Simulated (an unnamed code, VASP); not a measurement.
# TiS: VASP beside the unnamed code

```
Ti S
1.0
     3.26769    0.00000    0.00000
    -1.63384    2.82990    0.00000
     0.00000    0.00000    3.21962
Ti S
1 1
Direct
  0.66667 0.33333 0.00000
  0.00000 0.00000 0.50000
```

Alike in both runs: task relaxation of cell and atoms; functional PBE; dispersion D3(BJ); k mesh 15 × 15 × 14; occupations gaussian, width 0.1 eV; no spin polarisation.

|  | VASP | unnamed code |
| --- | --- | --- |
| version | VASP 6.6.1 | unnamed code |
| potentials or method | VASP PAW PBE potentials, release 64 (Ti_sv, S) | scalar-relativistic, plane waves, PAW |
| plane-wave cutoff (eV) | 600 | 420 |
| valence electrons in the cell | 18 | 18 |

```tsv
	VASP	unnamed code	unnamed code less VASP
gap on the k mesh at the Fermi level, each at its own relaxed structure (eV)	none	none	-
relaxed volume (Å³/atom)	14.26	14.25	-0.004
relaxed cell length with the largest relative difference (Å)	3.191	3.190	-0.0010
energy change over the relaxation (meV/atom)	-12	-12	-0.2
```

A gap of «none» marks a metal or a gap that the smearing closes.

Caveats: pairwise dispersion overbinds metals, which lowers pressure and volume.

How long it took:

- unnamed code: 47 s of wall time on 1 thread of an Arm Neoverse V1, started by `dft run input.yaml --threads 1 --pin off --max-ram 2560MiB --backend cpu --events-out ev --progress --plain --runs-dir out`.

Each time is that of a single run on a shared host, so it is rough. The unnamed code's time covers its whole relaxation, of 5 steps. The unnamed code was a development build. These times show the scale of the cost.
